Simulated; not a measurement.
# InP under changes of volume

One of the cells (25.728 Å³/atom); the others are scaled copies at fixed shape and fractional positions:

```
In P
1.0
     4.16811    0.00000    0.00000
    -2.08406    3.60969    0.00000
     0.00000    0.00000    6.83999
In P
2 2
Direct
  0.33333 0.66667 0.00020
  0.66667 0.33333 0.50020
  0.33333 0.66667 0.37480
  0.66667 0.33333 0.87480
```

Measurements of this composition are mostly on another form, of space group No. 216.

| Property | Result |
| --- | --- |
| Program | unnamed code |
| Functional | LDA |
| Potentials or basis | all-electron LAPW, scalar-relativistic |
| Cutoff | 221 eV (chosen from the basis error) |
| Basis error allowed | 0.002 eV/atom |
| k mesh | 7 × 7 × 4 |
| Occupations | fermi-dirac, width 0.05 eV |
| Spin | no spin polarisation |

| volume (Å³/atom) | energy over the lowest point (meV/atom) | pressure (GPa) | gap on the mesh (eV) | largest force (eV/Å) |
| --- | --- | --- | --- | --- |
| 24.184 | 2.58 | 1.6 | 0.77 | 0.010 |
| 24.699 | 0.00 | 0.0 | 0.65 | 0.005 |
| 25.213 | 2.19 | -1.4 | 0.53 | 0.000 |
| 25.728 | 8.63 | -2.6 | 0.42 | 0.005 |
| 26.242 | ? | ? | ? | ? |
| 26.757 | 32.39 | -4.7 | 0.20 | 0.013 |
| 27.272 | 48.88 | -5.5 | 0.10 | 0.015 |

Question: What does the run at 26.242 Å³/atom give?

Answer: Energy over the lowest point 18.84 meV/atom; pressure -3.7 GPa; gap on the mesh 0.31 eV; largest force 0.009 eV/Å.

Worked out: A Birch-Murnaghan fit of order 3 (a polynomial in V^(-2/3)) to the other rows has its minimum at 24.71 Å³/atom with B0 = V·E''(V) = 71 GPa and B' = 4.8 at fixed shape and positions, which overstates the stiffness. It gives 18.83 meV/atom at 26.242 Å³/atom, against the run's 18.84, and -dE/dV = -3.7 GPa, against -3.7. A straight line through the other rows of the gap, of slope -5.58 eV per unit of ln V (its deformation potential), gives 0.31 eV, against the run's 0.31.

Energies are extrapolated to zero smearing.

Caveats: spin-orbit coupling is left out, which moves the levels of the heavy elements.

Run times: 7 timed runs behind this (LDA single point; inputs of 4 atoms) took 19 to 20 s of wall time each (median 20 s), on 2 threads of Arm Neoverse V1. Launch command: `dft run input.yaml --threads 2 --pin off --max-ram 6144MiB --backend cpu --events-out ev --progress --plain --runs-dir out`. The hosts were shared, so the times are rough. The program was a development build.
